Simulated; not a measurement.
The system is Ge.

```
Ge
1.0
     0.00000    2.82891    2.82891
     2.82891    0.00000    2.82891
     2.82891    2.82891    0.00000
Ge
2
Cartesian
  4.2434 4.2434 4.2434
  2.8289 2.8289 2.8289
```

```yaml
Program: an electronic-structure code
Task: relaxation of cell and atoms
Functional: PBE-LDA
Potentials_or_basis: all-electron PAW datasets made for the crystal
k_mesh: 8 × 8 × 8
Occupations: fermi-dirac, width 0.1 eV
Spin: no spin polarisation
```

At the start: volume 22.64 Å³/atom.

How do energy, volume and symmetry change on relaxing?

Over 5 steps the energy falls by 93.1 meV/atom and the volume is 26.37 Å³/atom (+16.5 %); space group Fd-3m (No. 227, to 0.05 Å).

The path:
| step | energy change (eV) | largest force (eV/Å) | volume (Å³) |
| --- | --- | --- | --- |
| 1 | 0.0000 | 0.0000 | 45.28 |
| 2 | -0.1710 | 0.0000 | 50.41 |
| 3 | -0.1851 | 0.0000 | 52.17 |
| 4 | -0.1861 | 0.0000 | 52.74 |
| 5 | -0.1862 | 0.0000 | 52.74 |

Final structure:
```xyz
2
Lattice="0.0000 2.9765 2.9765 2.9765 0.0000 2.9765 2.9765 2.9765 0.0000" Properties=species:S:1:pos:R:3 pbc="T T T"
Ge    4.4648    4.4648    4.4648
Ge    2.9765    2.9765    2.9765
```

The cell as given is a measured one (22.64 Å³/atom); PBE-LDA puts the equilibrium volume +16.5 % from it, thermal expansion not counted.

Caveat: the volume moved by over 15 %; the volume moved by +16 % from the deposited cell, more than functionals usually miss.

Cost: the PBE-LDA cell relaxation behind this (2 atoms in its input) needed 13 s on one thread of Intel Xeon Platinum 8488C (Sapphire Rapids), with a peak memory of 0.42 GiB. Launch command: `dft run input.yaml --threads 1 --pin off --max-ram 2560MiB --backend cpu --events-out ev --progress --plain --runs-dir out`. The host was shared, and the program was a development build.
